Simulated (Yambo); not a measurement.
# BiSe (Fm-3m) in Yambo: notebook, part 2 of 2

Yambo 5.3.0.

## Step 3: GW quasiparticle levels, PBE

Input file gw1.in:

```
gw0
dyson
el_el_corr
rim_cut
HF_and_locXC
ppa
em1d
RandQpts= 1000000
RandGvec= 50 RL
EXXRLvcs= 86 Ry
VXCRLvcs= 86 Ry
Chimod= "HARTREE"
% BndsRnXp
 1 | 76 |
%
NGsBlkXp= 6 Ry
% LongDrXp
 1 | 1 | 1 |
%
PPAPntXp= 27.21138 eV
% GbndRnge
 1 | 76 |
%
GTermKind= "BG"
DysSolver= "n"
ExtendOut
% QPkrange
 1 | 8 | 13 | 22 |
%
```

Input file scf.in:

```
&CONTROL
  calculation = 'scf'
  prefix = 'pwscf'
  outdir = './tmp'
  pseudo_dir = './pseudo'
/
&SYSTEM
  ibrav = 0
  nat = 2
  ntyp = 2
  ecutwfc = 86
  nbnd = 23
  occupations = 'smearing'
  smearing = 'fd'
  degauss = 0.00367493
  force_symmorphic = .true.
/
&ELECTRONS
  conv_thr = 4d-10
  electron_maxstep = 120
  mixing_beta = 0.5
/
ATOMIC_SPECIES
Bi   208.9804 Bi.upf
Se    78.9710 Se.upf
CELL_PARAMETERS angstrom
   0.0000000000    2.9950000000    2.9950000000
   2.9950000000    0.0000000000    2.9950000000
   2.9950000000    2.9950000000    0.0000000000
ATOMIC_POSITIONS crystal
Bi     0.0000000000    0.0000000000    0.0000000000
Se     0.5000000000    0.5000000000    0.5000000000
K_POINTS automatic
8 8 8 0 0 0
```

Input file nscf.in:

```
&CONTROL
  calculation = 'nscf'
  prefix = 'pwscf'
  outdir = './tmp'
  pseudo_dir = './pseudo'
/
&SYSTEM
  ibrav = 0
  nat = 2
  ntyp = 2
  ecutwfc = 86
  nbnd = 76
  occupations = 'smearing'
  smearing = 'fd'
  degauss = 0.00367493
  force_symmorphic = .true.
/
&ELECTRONS
  conv_thr = 1d-08
  diago_full_acc = .true.
  diago_thr_init = 1d-06
/
ATOMIC_SPECIES
Bi   208.9804 Bi.upf
Se    78.9710 Se.upf
CELL_PARAMETERS angstrom
   0.0000000000    2.9950000000    2.9950000000
   2.9950000000    0.0000000000    2.9950000000
   2.9950000000    2.9950000000    0.0000000000
ATOMIC_POSITIONS crystal
Bi     0.0000000000    0.0000000000    0.0000000000
Se     0.5000000000    0.5000000000    0.5000000000
K_POINTS automatic
4 4 4 0 0 0
```

Input file gw1_1.in:

```
gw0
dyson
el_el_corr
rim_cut
HF_and_locXC
ppa
em1d
RandQpts= 1000000
RandGvec= 50 RL
EXXRLvcs= 86 Ry
VXCRLvcs= 86 Ry
Chimod= "HARTREE"
% BndsRnXp
 1 | 76 |
%
NGsBlkXp= 6 Ry
% LongDrXp
 1 | 1 | 1 |
%
PPAPntXp= 27.21138 eV
% GbndRnge
 1 | 76 |
%
GTermKind= "BG"
DysSolver= "n"
ExtendOut
% QPkrange
 1 | 8 | 13 | 22 |
%
GfnQPdb= "E < gw1/ndb.QP"
XfnQPdb= "E < gw1/ndb.QP"
```

Input file gw1_2.in:

```
gw0
dyson
el_el_corr
rim_cut
HF_and_locXC
ppa
em1d
RandQpts= 1000000
RandGvec= 50 RL
EXXRLvcs= 86 Ry
VXCRLvcs= 86 Ry
Chimod= "HARTREE"
% BndsRnXp
 1 | 76 |
%
NGsBlkXp= 6 Ry
% LongDrXp
 1 | 1 | 1 |
%
PPAPntXp= 27.21138 eV
% GbndRnge
 1 | 76 |
%
GTermKind= "BG"
DysSolver= "n"
ExtendOut
% QPkrange
 1 | 8 | 13 | 22 |
%
GfnQPdb= "E < gw1_1/ndb.QP"
XfnQPdb= "E < gw1_1/ndb.QP"
```

Input file gw1_3.in:

```
gw0
dyson
el_el_corr
rim_cut
HF_and_locXC
ppa
em1d
RandQpts= 1000000
RandGvec= 50 RL
EXXRLvcs= 86 Ry
VXCRLvcs= 86 Ry
Chimod= "HARTREE"
% BndsRnXp
 1 | 76 |
%
NGsBlkXp= 6 Ry
% LongDrXp
 1 | 1 | 1 |
%
PPAPntXp= 27.21138 eV
% GbndRnge
 1 | 76 |
%
GTermKind= "BG"
DysSolver= "n"
ExtendOut
% QPkrange
 1 | 8 | 13 | 22 |
%
GfnQPdb= "E < gw1_2/ndb.QP"
XfnQPdb= "E < gw1_2/ndb.QP"
```

Potentials or basis: PseudoDojo 0.4.1 SR PBE standard.

The run is started by

```console
$ OMP_NUM_THREADS=1 pw.x -in scf.in > scf.out
$ OMP_NUM_THREADS=1 pw.x -in nscf.in > nscf.out
$ cd tmp/pwscf.save; p2y; mv SAVE ../..; cd ../..
$ OMP_NUM_THREADS=1 yambo
$ mkdir -p gw1; ln -s $PWD/gw0/ndb.RIM gw1/
$ OMP_NUM_THREADS=1 yambo -F gw1.in -J gw1 -C gw1_out
$ mkdir -p gw1_1; ln -s $PWD/gw0/ndb.RIM gw1_1/
$ OMP_NUM_THREADS=1 yambo -F gw1_1.in -J gw1_1 -C gw1_1_out
$ # levels in gw1_1/ndb.QP reset to Eo + Z (Sx + Sc(Eo) - Vxc - shift), the shift holding the valence top or Fermi level at zero
$ mkdir -p gw1_2; ln -s $PWD/gw0/ndb.RIM gw1_2/
$ OMP_NUM_THREADS=1 yambo -F gw1_2.in -J gw1_2 -C gw1_2_out
$ # levels in gw1_2/ndb.QP reset to Eo + Z (Sx + Sc(Eo) - Vxc - shift), the shift holding the valence top or Fermi level at zero
$ mkdir -p gw1_3; ln -s $PWD/gw0/ndb.RIM gw1_3/
$ OMP_NUM_THREADS=1 yambo -F gw1_3.in -J gw1_3 -C gw1_3_out
$ # levels in gw1_3/ndb.QP reset to Eo + Z (Sx + Sc(Eo) - Vxc - shift), the shift holding the valence top or Fermi level at zero
```

Yambo's report:

```text
[... sections 02.01 to 02.04 as in the set-up run ...]

  [02.05] Energies & Occupations
  ==============================

  [X] === General ===
  [X] Electronic Temperature                        :  0.258606E-1   300.100    [eV K]
  [X] Bosonic    Temperature                        :  0.258606E-1   300.100    [eV K]
  [X] Finite Temperature mode                       : yes
  [X] El. density                                   :  0.57695E+24 [cm-3]
  [X] Fermi Level                                   :  11.75779 [eV]

  [X] === Gaps and Widths ===
  [X] Conduction Band Min                           :  11.75779 [eV]
  [X] Valence Band Max                              :  11.75779 [eV]
  [X] Filled Bands                                  :  15
  [X] Metallic Bands                                :  16  18
  [X] Empty Bands                                   :   19   76

  [X] === Metallic Characters ===
  [X] N of el / N of met el                         :  31.00000   1.29165
  [X] Average metallic occ.                         :  0.107637

  [WARNING] [X] Metallic system

 [03] Transferred momenta grid and indexing
 ==========================================

 IBZ Q-points                                      :   8
 BZ  Q-points                                      :   64

 K/Q-points units:
 rlu = crystal or reduced units; cc = cartesian coordinates; iku = interal k-units

 Q [1]          [rlu]:  0.000000  0.000000  0.000000
 Q [2]          [rlu]:  0.68966E-17  0.68966E-17  0.25000
 Q [3]          [rlu]: -0.13793E-16 -0.13793E-16 -0.50000
 Q [4]          [rlu]:  0.26126E-16  0.25000      0.25000
 Q [5]          [rlu]: -0.42271E-17  0.25000      0.50000
 Q [6]          [rlu]: -0.13793E-16  0.25000     -0.25000
 Q [7]          [rlu]: -0.52251E-16 -0.50000     -0.50000
 Q [8]          [rlu]:  0.250000 -0.500000 -0.250000

 [04] Coloumb potential Random Integration (RIM)
 ===============================================

 Summary of Coulomb integrals for non-metallic bands |Q|[au] RIM/Bare

 Q [1] 0.100000E-4 0.995988 * Q [2] 0.240356 1.066317
 Q [4] 0.277539 1.064810 * Q [6] 0.392500 1.027419
 Q [5] 0.460247 1.020453 * Q [3] 0.480712 1.018268
[... 331 lines left out ...]
   B=14 Eo= -4.14 E= -5.02 E-Eo= -0.88 Re(Z)=0.76 Im(Z)=-0.221915E-2 nlXC= -15.9869 lXC= -12.0793 So=  2.75146
   B=15 Eo= -3.94 E= -4.72 E-Eo= -0.79 Re(Z)=0.76 Im(Z)=-0.187949E-2 nlXC= -15.5572 lXC= -12.1270 So=  2.40160
   B=16 Eo=  1.39 E=  0.70 E-Eo= -0.69 Re(Z)=0.78 Im(Z)=-0.145509E-2 nlXC= -10.0990 lXC= -12.2738 So= -3.05129
   B=17 Eo=  1.81 E=  1.06 E-Eo= -0.75 Re(Z)=0.78 Im(Z)=-0.160821E-2 nlXC= -10.0674 lXC= -12.3036 So= -3.19858
   B=18 Eo=  2.84 E=  2.08 E-Eo= -0.76 Re(Z)=0.77 Im(Z)=-0.314854E-2 nlXC= -10.6298 lXC= -13.1980 So= -3.54798
   B=19 Eo=  4.37 E=  4.18 E-Eo= -0.19 Re(Z)=0.79 Im(Z)= 0.331593E-2 nlXC= -4.80092 lXC= -9.31988 So= -4.76227
   B=20 Eo=  8.87 E=  8.60 E-Eo= -0.27 Re(Z)=0.76 Im(Z)=-0.011181 nlXC=-4.572226 lXC=-9.964928 So=-5.746878
   B=21 Eo=  9.73 E=  9.47 E-Eo= -0.26 Re(Z)=0.77 Im(Z)= 0.022104 nlXC=-3.983686 lXC=-9.639386 So=-5.994242
   B=22 Eo= 10.38 E= 10.08 E-Eo= -0.29 Re(Z)=0.73 Im(Z)=-0.661407E-2 nlXC= -4.41427 lXC= -10.0936 So= -6.07986

  QP [eV] @ K [6] (iku):  0.000000 -0.250000  0.250000
   B=13 Eo= -5.21 E= -6.04 E-Eo= -0.84 Re(Z)=0.75 Im(Z)=-0.620606E-2 nlXC= -15.8163 lXC= -11.4731 So=  3.22573
   B=14 Eo= -2.99 E= -3.84 E-Eo= -0.85 Re(Z)=0.77 Im(Z)= 0.217043E-2 nlXC= -15.9363 lXC= -12.7796 So=  2.05189
   B=15 Eo= -2.52 E= -3.22 E-Eo= -0.70 Re(Z)=0.78 Im(Z)= 0.775589E-3 nlXC= -14.7710 lXC= -12.5398 So=  1.32674
   B=16 Eo= -0.35 E= -1.08 E-Eo= -0.73 Re(Z)=0.79 Im(Z)=-0.149395E-2 nlXC= -13.1512 lXC= -12.2348 So=-0.723181E-2
   B=17 Eo=  0.04 E= -0.73 E-Eo= -0.77 Re(Z)=0.79 Im(Z)=-0.148943E-2 nlXC= -10.5062 lXC= -11.5907 So= -2.06881
   B=18 Eo=  3.05 E=  2.36 E-Eo= -0.69 Re(Z)=0.77 Im(Z)=-0.207073E-2 nlXC= -9.19277 lXC= -12.3487 So= -4.04900
   B=19 Eo=  6.34 E=  6.03 E-Eo= -0.31 Re(Z)=0.77 Im(Z)=-0.636975E-2 nlXC= -5.08744 lXC= -9.88949 So= -5.20220
   B=20 Eo=  6.86 E=  6.69 E-Eo= -0.17 Re(Z)=0.78 Im(Z)= 0.255704E-2 nlXC= -4.07743 lXC= -9.22929 So= -5.36655
   B=21 Eo=  8.21 E=  8.01 E-Eo= -0.20 Re(Z)=0.76 Im(Z)=-0.385266E-2 nlXC= -4.79605 lXC= -10.1117 So= -5.57400
   B=22 Eo=  9.20 E=  9.03 E-Eo= -0.18 Re(Z)=0.79 Im(Z)= -0.03192 nlXC= -4.80605 lXC=-10.33839 So= -5.75341

  QP [eV] @ K [7] (iku): -0.500000  0.000000  0.000000
   B=13 Eo= -6.77 E= -7.56 E-Eo= -0.78 Re(Z)=0.73 Im(Z)= 0.153363E-1 nlXC= -15.7390 lXC= -10.7870 So=  3.88347
   B=14 Eo= -4.88 E= -5.78 E-Eo= -0.90 Re(Z)=0.76 Im(Z)= 0.721076E-2 nlXC= -16.1554 lXC= -11.7858 So=  3.17531
   B=15 Eo= -4.88 E= -5.78 E-Eo= -0.90 Re(Z)=0.76 Im(Z)= 0.793773E-2 nlXC= -16.1554 lXC= -11.7858 So=  3.17556
   B=16 Eo=  2.20 E=  2.10 E-Eo= -0.10 Re(Z)=0.80 Im(Z)=-0.142779E-2 nlXC= -4.43170 lXC= -8.66551 So= -4.36159
   B=17 Eo=  3.88 E=  3.01 E-Eo= -0.87 Re(Z)=0.76 Im(Z)=-0.230274E-2 nlXC= -10.0947 lXC= -13.1840 So= -4.22739
   B=18 Eo=  3.88 E=  3.01 E-Eo= -0.87 Re(Z)=0.76 Im(Z)= 0.201638E-2 nlXC= -10.0947 lXC= -13.1840 So= -4.22647
   B=19 Eo=  4.76 E=  3.91 E-Eo= -0.85 Re(Z)=0.77 Im(Z)=-0.134282E-2 nlXC= -10.5515 lXC= -13.9790 So= -4.53507
   B=20 Eo=  9.94 E= 10.10 E-Eo=  0.16 Re(Z)=0.71 Im(Z)=  0.02587 nlXC= -5.60502 lXC=-11.73864 So= -5.90560
   B=21 Eo= 10.52 E= 10.23 E-Eo= -0.29 Re(Z)=0.73 Im(Z)= -0.03512 nlXC= -5.65430 lXC=-11.16413 So= -5.90327
   B=22 Eo= 11.59 E= 11.16 E-Eo= -0.43 Re(Z)=0.71 Im(Z)= 0.021593 nlXC=-4.225166 lXC=-9.805882 So=-6.184509

  QP [eV] @ K [8] (iku): -0.500000  0.250000  0.000000
   B=13 Eo= -5.98 E= -6.78 E-Eo= -0.81 Re(Z)=0.73 Im(Z)= 0.416571E-2 nlXC= -15.7619 lXC= -11.1181 So=  3.54107
   B=14 Eo= -5.98 E= -6.79 E-Eo= -0.81 Re(Z)=0.74 Im(Z)= 0.305608E-2 nlXC= -15.7619 lXC= -11.1181 So=  3.53984
   B=15 Eo= -2.22 E= -3.05 E-Eo= -0.83 Re(Z)=0.78 Im(Z)=-0.864592E-3 nlXC= -16.3525 lXC= -13.5552 So=  1.72392
   B=16 Eo= -0.22 E= -0.99 E-Eo= -0.76 Re(Z)=0.79 Im(Z)=-0.147374E-2 nlXC= -11.9861 lXC= -11.3344 So=-0.318956
   B=17 Eo=  3.67 E=  3.04 E-Eo= -0.63 Re(Z)=0.77 Im(Z)=-0.139400E-2 nlXC= -8.92131 lXC= -12.3736 So= -4.27415
   B=18 Eo=  3.67 E=  3.04 E-Eo= -0.64 Re(Z)=0.77 Im(Z)=-0.449680E-2 nlXC= -8.92131 lXC= -12.3736 So= -4.27954
   B=19 Eo=  6.08 E=  5.67 E-Eo= -0.41 Re(Z)=0.77 Im(Z)= -0.01066 nlXC= -5.84358 lXC=-10.44745 So= -5.12963
   B=20 Eo=  6.08 E=  5.67 E-Eo= -0.41 Re(Z)=0.77 Im(Z)= -0.01121 nlXC= -5.84358 lXC=-10.44745 So= -5.13015
   B=21 Eo= 10.69 E= 10.60 E-Eo= -0.09 Re(Z)=0.75 Im(Z)= 0.985779E-2 nlXC= -5.46646 lXC= -11.4369 So= -6.08744
   B=22 Eo= 11.38 E= 11.29 E-Eo= -0.09 Re(Z)=0.71 Im(Z)=  0.01609 nlXC= -5.36926 lXC=-11.43232 So= -6.18397

  [WR./gw1//ndb.QP]---------------------------------------------------------------
   Lattice constants                                :  5.659730  5.659730  5.659730
   Coulomb cutoff potential                         : none
   Electronic Temperature                           :  300.1000 [K]
   Bosonic    Temperature                           :  300.1000 [K]
   Green`s function   energies                      : Perdew, Burke & Ernzerhof(X)+Perdew, Burke & Ernzerhof(C)
   wavefunctions                                    : Perdew, Burke & Ernzerhof(X)+Perdew, Burke & Ernzerhof(C)
   PPA    diel. fun.  energies                      : Perdew, Burke & Ernzerhof(X)+Perdew, Burke & Ernzerhof(C)
   wavefunctions                                    : Perdew, Burke & Ernzerhof(X)+Perdew, Burke & Ernzerhof(C)
   QP tot states                                    :   80
   GW solver                                        : Newton
   GW approximation                                 : PPA
   PPA imaginary Energy                             :  27.21138 ev
   RIM G`s                                          :   51
   RIM random pts                                   :  1000000
   dS/dw steps                                      :  2
   dS/dw step                                       :  0.100000 ev
   X G`s                                            :  113 used
   X G`s                                            :  113 disk
   X bands                                          :    1   76
   X poles                                          :  100.0000 o/o
   X e/h E range                                    : -1.000000 -1.000000 ev
   X Hxc Kernel                                     : HARTREE
   X BZ energy Double Grid                          : no
   X Optical Averaged directions                    : none
   Sc/G bands                                       :    1   76
   Sc/G damping                                     :  0.100000 ev
   Sc bands terminator                              : yes
   Sc terminator kind                               : BG
   Sc Terminator pole                               :  40.81708
   Sx RL components                                 :   4957

   QP @ state[ 1 ] K range                          :   1   8
   QP @ state[ 1 ] b range                          :  13  22
   GF energies kind                                 : Perdew, Burke & Ernzerhof(X)+Perdew, Burke & Ernzerhof(C)
   GF WF`s kind                                     : Perdew, Burke & Ernzerhof(X)+Perdew, Burke & Ernzerhof(C)
   Xs energies kind                                 : Perdew, Burke & Ernzerhof(X)+Perdew, Burke & Ernzerhof(C)
   Xs WF`s kind                                     : Perdew, Burke & Ernzerhof(X)+Perdew, Burke & Ernzerhof(C)
```

It took 26 min on 1 thread of Arm Neoverse V2, shared host; peak memory 0.4 GiB.

What came out:

```yaml
Band_gap_on_the_k_mesh_mean-field_level: none (metal or under the smearing width)
```

Quasiparticle terms (eV):
```csv
k point,band,Kohn-Sham level,Vxc,Σx,Σc,Z,result
"(0.000, 0.000, 0.000)",13,-3.31,-12.81,-16.55,2.50,0.78,-3.59
"(0.000, 0.000, 0.000)",14,-3.31,-12.81,-16.55,2.49,0.78,-3.59
"(0.000, 0.000, 0.000)",15,-3.31,-12.81,-16.55,2.50,0.78,-3.59
"(0.000, 0.000, 0.000)",16,2.65,-12.06,-9.06,-3.94,0.78,2.60
"(0.000, 0.000, 0.000)",17,2.65,-12.06,-9.06,-3.94,0.78,2.60
"(0.000, 0.000, 0.000)",18,2.65,-12.06,-9.06,-3.94,0.78,2.60
"(0.000, 0.000, 0.000)",19,5.11,-9.27,-4.55,-4.59,0.80,5.93
"(0.000, 0.000, 0.000)",20,5.11,-9.27,-4.55,-4.59,0.80,5.92
"(0.000, 0.000, 0.000)",21,5.11,-9.27,-4.55,-4.59,0.80,5.92
"(0.000, 0.000, 0.000)",22,6.91,-10.40,-5.32,-4.90,0.80,7.76
"(0.000, 0.000, 0.250)",13,-3.13,-12.86,-16.34,2.31,0.78,-3.35
"(0.000, 0.000, 0.250)",14,-3.13,-12.86,-16.34,2.31,0.78,-3.35
"(0.000, 0.000, 0.250)",15,-2.67,-13.02,-15.92,1.91,0.78,-2.76
"(0.000, 0.000, 0.250)",16,0.35,-11.62,-9.57,-2.74,0.80,0.50
"(0.000, 0.000, 0.250)",17,0.85,-11.45,-9.36,-2.89,0.79,0.91
"(0.000, 0.000, 0.250)",18,0.85,-11.45,-9.36,-2.89,0.79,0.91
"(0.000, 0.000, 0.250)",19,5.20,-9.18,-4.38,-4.69,0.80,5.99
"(0.000, 0.000, 0.250)",20,6.39,-9.48,-4.48,-4.88,0.80,7.19
"(0.000, 0.000, 0.250)",21,6.39,-9.48,-4.48,-4.89,0.80,7.19
"(0.000, 0.000, 0.250)",22,9.91,-10.55,-5.18,-5.53,0.75,10.46
```

Caveat: the k mesh is coarse (spacing up to 0.45 Å⁻¹), so the values aren't converged; the potentials hold a filled d shell without the s and p states of that shell, which can shift GW gaps by tenths of an eV, either way; the plasmon-pole model is rough for a metal; the ground state has no gap, which makes the many-body step unreliable; between passes the levels were reset to the linearisation about the Kohn-Sham level, since this version mixes two points of expansion; the levels printed in its table differ; this version prints the column dSc/dw multiplied by 27.2; the terminator is approximate in this version, by hundredths of an eV; spin-orbit coupling is left out, which moves the levels of the heavy elements.
